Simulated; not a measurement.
Li₃Sb (Fm-3m): several responses side by side

Conventional cell: a = 6.489 Å, b = 6.489 Å, c = 6.489 Å, α = 90.00°, β = 90.00°, γ = 90.00°. Li (atom 1) is surrounded by 4 Li at 2.81 Å and 4 Sb at 2.81 Å. Around Li (atom 3) lie 8 Li at 2.81 Å. Around Sb (atom 4) lie 8 Li at 2.81 Å.

The program runs use the cell relaxed by PAW under their functional.

Task: What are its gap and electron mass? (PBEsol, all-electron LAPW, scalar-relativistic; a = 6.489 Å; k mesh 6×6×6, fixed occupations, basis error target 1 meV/atom)

Result: Kohn-Sham band edges (the gap between refined extrema, the direct gap on the fine mesh): gap = 0.71 eV, least direct gap = 2.44 eV, electron conductivity mass = 0.360 mₑ, ε∞ without local fields (PAW) = 11.10.

Task: How stiff is it? (PBEsol, all-electron LAPW, scalar-relativistic; a = 6.489 Å; k mesh 6×6×6, strains of ±0.008, fixed occupations, basis error target 1 meV/atom)

Result: Elastic moduli (Hill averages, relaxed ions; θ_D from sound speeds over directions): B = 33.7 GPa, G = 27.8 GPa, C11 = 48.6 GPa, C44 = 50.4 GPa, ν = 0.177, θ_D = 342 K.

Task: How does it vibrate? (PBEsol, all-electron LAPW, scalar-relativistic; a = 6.489 Å; k mesh 6×6×6, fixed occupations, basis error target 1 meV/atom; q mesh 1×1×1)

Result: Harmonic phonons by finite displacements (no LO-TO term; negative means unstable): highest mode = 343 cm⁻¹, lowest optical at Γ = 176 cm⁻¹.

Task: How does it screen a field? (PBEsol, PAW on the program's default frozen-core files (fitted under PBE), scalar-relativistic; a = 6.489 Å; k mesh 6×6×6, fixed occupations, cutoff 420 eV)

Result: Dielectric response and Born charges by linear response (direction means): ε∞ = 10.02, largest |Z*| = 2.82 e, ε₀ = 21.3.

Task: How much do local fields and the kernel change ε∞?

Result: From 11.10 (independent particles) to 10.02 (linear response), -10 %. The two sums use different k meshes, so a part of a few per cent can be the mesh's.

Caveats: no spin-orbit coupling on heavy atoms (band edges); semilocal gaps are low, and light masses and ε∞ follow the gap (band edges); zone-boundary modes aren't tested (phonons, field response); frozen-core PAW files fitted under PBE, their cores solved anew for the functional of the run (field response); field response not resolved by the mesh (field response); semilocal gaps are low, so ε∞ comes out large.

Time and hardware: 6 of the runs behind this needed 6.4 to 93 s of wall time each (median 30 s), on 1 to 2 threads of various AMD EPYC and Arm Neoverse processors. For example: PBEsol elastic-constant run (4 atoms), 11 s on 2 threads; PBEsol band structure (2 runs, 4 atoms), 27 to 32 s each on 2 threads; PBEsol phonon run (2 runs), 51 to 93 s each on one thread. Launch command of the longest: `dft run input.yaml --threads 1 --pin off --max-ram 3072MiB --backend cpu --events-out ev --progress --plain --runs-dir out`. The times give a sense of scale, and aren't a controlled comparison. The hosts were shared, so the times are rough. The program was a development build.
